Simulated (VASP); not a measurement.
# Phonons at the zone centre: which plane-wave cutoff (eV) is enough?

VASP 6.6.1, phonons at the zone centre. Wanted: optical modes within 2 cm⁻¹.

How a row was found: one setting at a time is tightened, the rest of the input stays as it is, and the loosest value from which all tighter runs agree with the tightest within half of the tolerance is taken.

| Material | Functional | Plane-wave cutoff (eV) |
|---|---|---|
| PbTe (Fm-3m) | PBEsol | 240 |
| SrCl₂ (Fm-3m) | PBEsol | 260 |
| TlBr (Pm-3m) | PBEsol | 270 |
| BN (F-43m) | LDA | 520 |
| BN (F-43m) | PBEsol | 520 |
| Li₂S (Fm-3m) | PBE | 650 |

Time and hardware: 6 timed runs behind this (inputs of 2 to 3 atoms) took 1.8 to 11 min of wall time each (median 5 min), on 2 to 4 MPI ranks of various AMD EPYC and Intel Xeon processors. The hosts were shared with other jobs.
